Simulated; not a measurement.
input.yaml for NbW

```yaml
crystal:
  lattice:
    - [1.61742925, -2.2736268592, 0.0]
    - [1.61742925, 2.2736268592, 0.0]
    - [0.0, 0.0, 4.5984946638]
  atoms:
    - { symbol: Nb, position: [0.0, 0.0, 0.0] }
    - { symbol: W, position: [0.5, 0.5, 0.5] }
basis:
  ecutwfc: 420
kpoints:
  mp_grid: { grid: [6, 6, 4] }
hamiltonian:
  xc: pbe
scf:
  occupations: { method: gaussian, width: 0.1 }
  eigensolver: { kind: davidson }
  max_iter: 74
output:
  forces: true
  stress: true
  eigenvalues: true
```

Command:

```bash
dft run input.yaml --threads 1 --pin off --max-ram 1331MiB --backend cpu --events-out ev --progress --plain --runs-dir out
```

Output, shortened (HF is the Harris–Foulkes energy, dr2 the density residual in eV):

```text
Pseudopotential: Nb, paw, valence charge 13, recommended cutoff 420 eV (normal)
Pseudopotential: W, paw, valence charge 14, recommended cutoff 420 eV (normal)
Crystal: 2 atoms, lattice volume = 33.821 Å³
Basis set: ecut = 420 eV, 649 PW (Γ), exchange–correlation on 40×40×64 points (8 copies of the dense FFT grid, shifted against one another)
Bands: 18, of which v1, the nominal top of the filled ones, is band 14 counted from 1 (13 counted from 0)
Symmetry: 8 space group operations
Space group: Cmmm (ITA 65), of the structure as read, at distance tolerance 3.2e-5 Å
k-points: 39 of 144
Initial density: superposition of atomic densities, corrected by the library's trained network
SCF iter   1: HF=-14937.201846 eV  Δρ=3.59e-3  dr2=4.51e-3
SCF iter   2: HF=-14937.201491 eV  Δρ=2.23e-3  dr2=2.62e-3
SCF iter   3: HF=-14937.200980 eV  Δρ=3.46e-4  dr2=5.24e-5
SCF iter   4: HF=-14937.200958 eV  Δρ=9.29e-5  dr2=3.74e-6
SCF iter   5: HF=-14937.200958 eV  Δρ=2.74e-5  dr2=3.21e-7
SCF iter   6: F=-14937.200958 eV  HF=-14937.200958 eV  Δρ=4.38e-6  dr2=6.84e-9
SCF 1 converged in 6 iterations: F = -14937.200958 eV  dr2 = 6.84e-9
  Residual-converged pass: ⟨swp⟩=3.1  max |occ|·‖R‖ = 6.1e-6 eV (tolerance 6.7e-6 eV) dr2=6.40e-9  dr2_onsite=2.03e-10  max |Δocc| = 1.3e-9
SCF converged after 6 iterations
Free energy (F): -14937.200958 eV
E sigma→0 (E₀):  -14937.196570 eV
Entropy (-TS):   -0.008776 eV (-4.388 meV/atom)
Fermi energy:    19.731720 eV
--- Forces (eV/Å), atoms counted from 1 ---
  atom   1  Nb     0.00000000     0.00000000     0.00000000
  atom   2  W      0.00000000     0.00000000     0.00000000
--- Stress (GPa, compression-positive) ---
       -0.823000       0.000000       0.000000
        0.000000       1.911966       0.000000
        0.000000       0.000000      -0.293103
  P = ⅓ Tr σ = 0.2653 GPa (2.653 kbar)
```

Settings here are deliberately varied, not converged.

Timing: of two timed runs behind this (PBE single point; inputs of 2 atoms), the shorter took 4.4 s of wall time and the longer 5.5 s, on one thread (processor not recorded). The program was a development build.
